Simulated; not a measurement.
## TiSeS under changes of volume

One of the cells (21.715 Å³/atom); the others are scaled copies at fixed shape and fractional positions:

```
Se Ti S
1.0
     3.48827    0.00000    0.00000
    -1.74413    3.02093    0.00000
     0.00000    0.00000    6.18189
Se Ti S
1 1 1
Direct
  0.66667 0.33333 0.24321
  0.33333 0.66667 0.98598
  0.00000 0.00000 0.77081
```

The cell comes from a database or a generator and needn't be the stable form of this composition.

```yaml
Program: an electronic-structure code
Functional: PBEsol
Potentials_or_basis: all-electron LAPW, scalar-relativistic
Cutoff: 266 eV (chosen from the basis error)
Basis_error_allowed: 0.001 eV/atom
k_mesh: 9 × 9 × 5
Occupations: fermi-dirac, width 0.05 eV
Spin: no spin polarisation
```

| volume (Å³/atom) | energy over the lowest point (meV/atom) | pressure (GPa) | largest force (eV/Å) |
| --- | --- | --- | --- |
| 20.412 | 4.65 | 2.8 | 0.751 |
| 20.846 | 0.00 | 0.7 | 0.494 |
| 21.280 | 0.59 | -1.1 | 0.255 |
| 21.715 | ? | ? | ? |
| 22.149 | 15.46 | -4.2 | 0.324 |
| 22.583 | 28.84 | -5.6 | 0.515 |
| 23.017 | 45.67 | -6.8 | 0.692 |

Q: What does the run at 21.715 Å³/atom give?

A: Energy over the lowest point 5.90 meV/atom; pressure -2.8 GPa; largest force 0.153 eV/Å.

Worked out: A Birch-Murnaghan fit of order 3 (a polynomial in V^(-2/3)) to the other rows has its minimum at 21.01 Å³/atom with B0 = V·E''(V) = 90 GPa and B' = 4.1 at fixed shape and positions, which overstates the stiffness. It gives 5.90 meV/atom at 21.715 Å³/atom, against the run's 5.90, and -dE/dV = -2.8 GPa, against -2.8.

Energies are extrapolated to zero smearing.

Caveats: this functional lacks dispersion, which binds the layers, so the pressure and a relaxed spacing across them are unreliable.

Run times: 7 timed runs behind this (PBEsol single point; inputs of 3 atoms) took 6.1 to 7.3 s of wall time each (median 6.7 s), on 2 threads of AMD EPYC 9R45 (Zen 5). Launch command: `dft run input.yaml --threads 2 --pin off --max-ram 8192MiB --backend cpu --events-out ev --progress --plain --runs-dir out`. The hosts were shared, so the times are rough. The program was a development build.
